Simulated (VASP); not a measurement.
A calculation with VASP 6.6.1 of MgTe (native input, structure from a POSCAR):

INCAR

```
  ALGO = Fast
  EDIFF = 1E-7
  ENCUT = 520
  GGA = PE
  ISIF = 2
  ISMEAR = 0
  LASPH = T
  LCHARG = T
  LELF = T
  LREAL = F
  LVHAR = T
  LWAVE = F
  NELM = 60
  PREC = Accurate
  SIGMA = 0.02
```

File KPOINTS:

```
k-points
0
Gamma
  7 7 4
```

POSCAR

```
MgTe
1.0
    4.2142942202      0.0000000000      0.0000000000
   -2.1071471101      3.6496858537      0.0000000000
    0.0000000000      0.0000000000      6.8621117800
Te Mg
2 2
Direct
    0.6666666667      0.3333333333      0.7500000000
    0.3333333333      0.6666666667      0.2500000000
    0.0000000000      0.0000000000      0.0000000000
    0.0000000000      0.0000000000      0.5000000000
```

Potentials or basis: VASP PAW PBE potentials, release 54 (Te, Mg).

Launch:

```sh
$ cat potpaw_PBE.54/Te/POTCAR potpaw_PBE.54/Mg/POTCAR > POTCAR
$ mpirun -np 1 vasp_std > vasp.out
```

The cell comes from a database or a generator and needn't be the stable form of this composition.

Task: Write the same calculation in another form: ASE script, structure from a POSCAR.

Result: As run:

File run.py:

```python
from ase.calculators.vasp import Vasp
from ase.dft.bandgap import bandgap
from ase.io import read

atoms = read('POSCAR')
calc = Vasp(
    directory='calc',
    xc='pbe',
    pp='PBE',
    setups='recommended',
    pp_version='54',
    prec='Accurate',
    encut=520,
    ediff=1e-07,
    ismear=0,
    sigma=0.02,
    lreal=False,
    lasph=True,
    nelm=100,
    algo='Fast',
    isif=2,
    lwave=False,
    lcharg=True,
    lelf=True,
    lvhar=True,
    kpts=[7, 7, 4],
    gamma=True,
    nbands=16,
)
atoms.calc = calc

print('energy (eV):', atoms.get_potential_energy())
print('free energy (eV):', atoms.get_potential_energy(force_consistent=True))
print('forces (eV/A):')
print(atoms.get_forces())
print('stress (eV/A^3, Voigt):', atoms.get_stress())
print('Fermi level (eV):', calc.get_fermi_level())
gap, top, bottom = bandgap(calc)
print('band gap (eV):', gap, 'from (spin, k, band)', top, 'to', bottom)
```

Contents of POSCAR:

```
MgTe
1.0
    4.2142942202      0.0000000000      0.0000000000
   -2.1071471101      3.6496858537      0.0000000000
    0.0000000000      0.0000000000      6.8621117800
Te Mg
2 2
Direct
    0.6666666667      0.3333333333      0.7500000000
    0.3333333333      0.6666666667      0.2500000000
    0.0000000000      0.0000000000      0.0000000000
    0.0000000000      0.0000000000      0.5000000000
```

Potentials or basis: VASP PAW PBE potentials, release 54 (Te, Mg).

Command:

```bash
$ python run.py
```

Both were run:

|  | native input, structure from a POSCAR | ASE script, structure from a POSCAR |
| --- | --- | --- |
| Pressure | 0.5 GPa | 0.5 GPa |
| Band gap on the k mesh | 1.04 eV, indirect (least direct gap 1.85 eV) | 1.04 eV, indirect (least direct gap 1.85 eV) |

Keys that steer only the numerical path or the files written may differ.

Caveat: spin-orbit coupling is left out, which moves the levels of the heavy elements; an odd mesh through Γ misses points on the zone boundary, where band edges often lie.

Of two timed runs behind this (PBE single point; inputs of 4 atoms), the shorter needed 51 s of wall time and the longer 54 s, on one MPI rank of AMD EPYC 7R13 (Zen 3). The hosts were shared with other jobs.
